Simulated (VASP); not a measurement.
BPO4:

```
P O B
1.0
    -2.16600    2.16600    3.32000
     2.16600   -2.16600    3.32000
     2.16600    2.16600   -3.32000
P O B
1 4 1
Direct
  0.00000 0.00000 0.00000
  0.00700 0.60900 0.87800
  0.87100 0.99300 0.60200
  0.73100 0.12900 0.12200
  0.39100 0.26900 0.39800
  0.75000 0.25000 0.50000
```

```yaml
Program: VASP 6.6.1
Task: relaxation of cell and atoms
Functional: AM05
Potentials_or_basis: VASP PAW PBE potentials, release 64 (P, O, B)
Cutoff: 600 eV
k_mesh: 9 × 9 × 9
Occupations: fermi-dirac, width 0.05 eV
Spin: no spin polarisation
```

At the start: pressure 4.6 GPa; volume 10.38 Å³/atom.

Q: Where does the relaxation end?

A: Over 16 steps the energy falls by 15.4 meV/atom and the volume is 10.88 Å³/atom (+4.8 %); space group I-4 (No. 82, to 0.05 Å).

The path:
```tsv
step	energy change (eV)	largest force (eV/Å)	pressure (GPa)	volume (Å³)
1	0.0000	1.3995	4.61	62.30
2	0.1912	2.9065	-0.35	65.04
3	-0.0751	0.2709	2.16	63.21
4	-0.0752	0.2514	2.21	63.19
5	-0.0755	0.3719	-2.63	64.50
6	-0.0818	0.1822	-0.29	63.85
7	-0.0859	0.1122	-0.12	63.98
8	-0.0878	0.0919	0.10	64.16
9	-0.0886	0.1219	0.20	64.26
10	-0.0886	0.1182	0.18	64.25
11	-0.0893	0.0953	0.30	64.32
12	-0.0906	0.0346	0.59	64.52
13	-0.0907	0.1237	1.18	64.93
14	-0.0911	0.0574	0.90	64.73
15	-0.0918	0.0359	0.55	64.94
16	-0.0922	0.0169	-0.04	65.29
```

Final structure:
```xyz
6
Lattice="-2.2074 2.2074 3.3499 2.2074 -2.2074 3.3499 2.2074 2.2074 -3.3499" Properties=species:S:1:pos:R:3 pbc="T T T"
P     0.0000    0.0000    0.0000
O     3.2736    0.5777   -0.8514
O     1.6298    1.0661    4.2013
O    -1.0661    1.6298    2.4986
O     0.5777    1.1413    0.8514
B     0.0000    2.2074    1.6750
```

Caveat: the PAW data sets were made with another functional, which shifts forces and pressure a little.

The AM05 cell relaxation behind this (6 atoms in its input) took 28 min of wall time on one MPI rank of Intel Xeon Platinum 8488C (Sapphire Rapids). Command: `mpirun -np 1 vasp_std > vasp.out`. The host was shared with other jobs, which can slow a run.
